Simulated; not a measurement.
AgI: a sweep of one setting

```xyz
2
Lattice="0.0000 3.2365 3.2365 3.2365 0.0000 3.2365 3.2365 3.2365 0.0000" Properties=species:S:1:pos:R:3 pbc="T T T"
Ag    0.0000    0.0000    0.0000
I     4.8548    4.8548    4.8548
```

Atom numbers follow the list: Ag1, I2.

The cell is COD entry 9008829, as deposited and not checked against the literature; nothing was relaxed. It differs from other determinations.

No spin–orbit coupling, which matters for the heavy atoms here.

Theory: DFT, PBE, PAW with the program's default frozen-core files, scalar-relativistic.

Sampling and basis: a Γ-centred 7×7×7 k mesh, Fermi–Dirac smearing of 0.03 eV, cutoff 420 eV, no spin polarisation. One setting is then changed at a time.

```json
{"k mesh": "7×7×7 (base)", "free energy less the base's (meV/atom)": "0.0", "P (GPa)": "2.23", "gap on the mesh (eV)": "1.339"}
{"k mesh": "2×2×2", "free energy less the base's (meV/atom)": "321", "P (GPa)": "5.17", "gap on the mesh (eV)": "1.290"}
{"k mesh": "4×4×4", "free energy less the base's (meV/atom)": "?", "P (GPa)": "?", "gap on the mesh (eV)": "1.336"}
{"k mesh": "5×5×5", "free energy less the base's (meV/atom)": "2.1", "P (GPa)": "2.27", "gap on the mesh (eV)": "1.338"}
{"k mesh": "10×10×10", "free energy less the base's (meV/atom)": "-0.2", "P (GPa)": "2.23", "gap on the mesh (eV)": "1.339"}
```

Task: Fill in "P (GPa)" for the row "4×4×4".

Result: 2.39.

Task: Fill in "free energy less the base's (meV/atom)" for the row "4×4×4".

Result: 9.7.

Time and hardware: 5 timed runs behind this (inputs of 2 atoms) took 2.2 to 28 s of wall time each (median 2.7 s), on one thread (processor not recorded). The program was a development build.
